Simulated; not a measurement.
# One input on several machines: HSE06, HfNCl (R-3m)

All times were clocked for whole runs of the program, start-up included, one run at a time with no other job on the machine: an Arm Neoverse N1 node (56 of its 64 cores, memory capped at 64 GiB); a node with four NVIDIA GB300 Max-Q cards and 144 Grace (Neoverse V2) cores; a node with four NVIDIA GB200 cards and 144 Grace (Neoverse V2) cores; a node with eight NVIDIA H100 80GB cards and 96 AMD EPYC 7R13 cores; an Intel Xeon 6975P-C node (Granite Rapids, 96 cores, 192 hardware threads, 360 GiB). Times and memory are rounded to two significant figures, and ratios are formed from the unrounded values. A row is a single run, so small differences between rows aren't established. System services beside the runs took up to 5 cores (rounded up). Precision is the program's default, which can work at lower precision in parts of a run. Card memory is the largest of readings taken every 0.4 s, so short peaks can be missed, and it isn't given for runs under about 3 s. It shows what a run took, which needn't be the least that it can run in: the program holds more work at once where threads and free memory allow.

Commands are shown without the flags for output files and display.

The PAW files were made with PBE. For this functional the program regenerates the frozen cores at set-up.

* atoms: 6
* valence electrons: 76
* cell volume: 104.8 Å³
* cutoff (chosen by the program): 420 eV
* k mesh: 6×6×6
* k points solved: 32
* symmetry operations used (translations within a supercell counted): 12
* plane waves at Γ: 2011
* dense FFT grid: 24×24×72
* bands at the start: 46
* spin: none
* first density: atoms corrected by the program's trained network

Input used:

```yaml
crystal:
  lattice:
    - [1.782293, 1.029008, 9.523158]
    - [-1.782293, 1.029008, 9.523158]
    - [0.000000, -2.058015, 9.523158]
  atoms:
    - { symbol: Hf, position: [0.878763, 0.878763, 0.878763] }
    - { symbol: Hf, position: [0.121237, 0.121237, 0.121237] }
    - { symbol: "N", position: [0.803442, 0.803442, 0.803442] }
    - { symbol: "N", position: [0.196558, 0.196558, 0.196558] }
    - { symbol: Cl, position: [0.608599, 0.608599, 0.608599] }
    - { symbol: Cl, position: [0.391401, 0.391401, 0.391401] }
kpoints:
  mp_grid: { grid: [6, 6, 6] }
hamiltonian:
  xc: hse06
scf:
  occupations: { method: fixed }
output: { eigenvalues: true }
```

The log of this input tells: exchange on 24×24×64 points. «exchange on a×b×c points»: exact exchange forms its pair densities on this grid and not on the dense one, without the augmentation charges, which are treated apart.

```csv
machine share,command,wall time,SCF clock,outside it,CPU time,SCF iterations,exchange cycles,threads,host memory (GiB),fullest card (GiB),remarks
1 × GB200,dft run input.yaml --backend cuda --devices 1,6.4 s,3.9 s,2.5 s,36 s,15,2,72,3.3,17,band table 1.7 s
1 × GB300,dft run input.yaml --backend cuda --devices 1,9.0 s,6.5 s,2.5 s,38 s,15,2,72,3.8,17,band table 2.0 s
"56 threads, Neoverse N1",taskset -c 8-63 dft run input.yaml --threads 56 --backend cpu --max-ram 64GiB,13 s,10 s,3.0 s,6.8 min,15,2,56,6.2,,band table 1.7 s
"96 threads, Xeon 6975P-C",dft run input.yaml --backend cpu,5.5 s,4.0 s,1.5 s,3.9 min,15,2,96,7.5,,band table 0.75 s
```

The SCF clock is the program's own. It runs from the start of the first SCF loop to the final result and holds forces, stress, later SCFs and response steps. Outside it lie start-up, exit and the set-up ahead of the first loop, which depends on the cell and the method.

SCF iterations are those that the program logged, summed over all steps and exchange cycles of a run; an SCF made in search of a lower state can go uncounted. A hybrid's count includes the PBE SCF that it starts from.

«band table a s»: behind the SCF the program solved its bands further for a band table, asked for or not, which took a s of the SCF clock (told where that is 5 % of it or more).

The machines don't compute alike at the default precision: the logs show emulated matrix products on GB200 and GB300, and some doubles held as pairs of floats on GB300.

Among these rows the slowest by wall time (56 threads, Neoverse N1) takes 2.4 times as long as the fastest (96 threads, Xeon 6975P-C). Up to 39 % of a wall time lies outside the SCF clock (1 × GB200), so the wall times show the speed at the clocked work only in part. On the SCF clock alone the slowest (56 threads, Neoverse N1) takes 2.6 times as long as the fastest (1 × GB200, with 96 threads, Xeon 6975P-C within 5 %).

The gap on the SCF clock between 1 × GB300 and 1 × GB200 (6.5 s against 3.9 s) lies mostly in the eigensolver (3.8 s against 2.1 s). Its cause wasn't traced.

Question: How long does the same input take on 1 × H100 (dft run input.yaml --backend cuda --devices 1)?

Answer: 8.9 s, in 15 SCF iterations, 1.4 times the time on 1 × GB200; peak host memory 2.7 GiB, 16 GiB on the fullest card. Of the wall time 5.5 s is on the SCF clock and 3.4 s outside. On the SCF clock alone it is 1.4 times that on 1 × GB200 (5.5 s against 3.9 s). It made 2 exchange cycles. Remarks: band table 2.0 s.
